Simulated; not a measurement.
Bulk crystal (GeP) after relaxation:

```cif
data_structure
_symmetry_space_group_name_H-M 'I4mm'
_symmetry_Int_Tables_number 107
_cell_length_a 3.5666
_cell_length_b 3.5666
_cell_length_c 5.7420
_cell_angle_alpha 90.000
_cell_angle_beta 90.000
_cell_angle_gamma 90.000
_cell_volume 73.04
loop_
_atom_site_label
_atom_site_type_symbol
_atom_site_symmetry_multiplicity
_atom_site_Wyckoff_symbol
_atom_site_fract_x
_atom_site_fract_y
_atom_site_fract_z
_atom_site_occupancy
Ge1 Ge 2 a 0.00000 0.00000 0.00360 1
P1 P 2 a 0.00000 0.00000 0.42340 1
```

Miller indices refer to the conventional cell of I4mm (No. 107), a = 3.567 Å, b = 3.567 Å, c = 5.742 Å, α = 90.00°, β = 90.00°, γ = 90.00°.

Consider the (110) slab of 5 planes, 10.1 Å thick with 15 Å of vacuum as cut; outer planes GeP (top) and GeP (bottom), all atoms relaxed.

Theory: DFT PBE, scalar-relativistic, plane waves, PAW. Plane waves to 420 eV, a k mesh through Γ of 9×9×1 on the computed 10-atom cell and Gaussian smearing (0.10 eV); no spin polarisation. A dipole correction removes the field between periodic images along c.

Question: Give the surface energy (mean of both faces).

Answer: 0.49 J/m².

Question: Give the work function.

Answer: 4.50 eV.

Question: The top two planes lie 2.522 Å apart in the bulk. How does relaxation change this?

Answer: The spacing becomes 2.443 Å (-3.1 %), and the top plane rumples by 0.151 Å.

Wall time of the runs, where recorded: PBE cell relaxation (2 atoms), 27 s on 4 threads of Intel Xeon at 2.3 GHz; PBE single point (2 runs, 2 to 10 atoms), 16 to 61 s each on one thread (processor not recorded); PBE relaxation (10 atoms), 4.1 min on one thread (processor not recorded). The times give a sense of scale, and aren't a controlled comparison. Some hosts were shared, and the program was a development build.
